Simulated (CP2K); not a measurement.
ZrSeS:

```
Zr Se S
1.0
     3.75002    0.00000    0.00000
    -1.87501    3.24762    0.00000
     0.00000    0.00000    6.23482
Zr Se S
1 1 1
Direct
  0.00000 0.00000 0.01251
  0.66667 0.33333 0.75338
  0.33333 0.66667 0.23411
```

The cell comes from a database or a generator and needn't be the stable form of this composition.

Program: CP2K 2026.2. Alike in all runs: task band structure; no spin polarisation; cell as given; k mesh 8 × 8 × 5.

Task: Order these runs on this cell by their pressure, lowest first.
A. level TASK; potentials or basis POTENTIAL_UZH Zr GTH-SCAN-q12, Se GTH-SCAN-q6, S GTH-SCAN-q6; TZVP-MOLOPT-SCAN-GTH basis; smearing fermi-dirac 0.05 eV; EPS_DEFAULT 1.0E-9; points a segment of the path (NPOINTS) 6; bands added on the path 2; CUTOFF of the grids 700 Ry
B. level LDA; potentials or basis GTH_POTENTIALS Zr GTH-PADE-q12, Se GTH-PADE-q6, S GTH-PADE-q6; TZVP-MOLOPT-PBE-GTH basis; smearing fermi-dirac 0.05 eV; EPS_DEFAULT 1.0E-10; points a segment of the path (NPOINTS) 10; bands added on the path 6; CUTOFF of the grids 450 Ry
C. level r2SCAN; potentials or basis POTENTIAL_UZH Zr GTH-SCAN-q12, Se GTH-SCAN-q6, S GTH-SCAN-q6; TZVP-MOLOPT-SCAN-GTH basis; smearing fermi-dirac 0.1 eV; EPS_DEFAULT 1.0E-9; points a segment of the path (NPOINTS) 8; bands added on the path 2; CUTOFF of the grids 700 Ry

Result: B (-4.5 GPa), C (0.0 GPa), A (5.3 GPa).

Caveats: the basis of atomic orbitals isn't converged, which shifts pressures, moduli and gaps; the potentials were made for another functional, which shifts forces and pressure (some runs).

Not every run made on this cell is shown here.

Wall-clock times with 3 atoms in the input: LDA band structure, 48 s on one thread of Arm Neoverse V1; r2SCAN band structure, 98 s on one thread of Arm Neoverse V2; TASK band structure, 2.1 min on one thread of Arm Neoverse V2. Launch command: `OMP_NUM_THREADS=1 cp2k.psmp -i zrses_bands.inp -o zrses_bands.out`. Each time covers all that its run computed. The hosts were shared with other jobs.
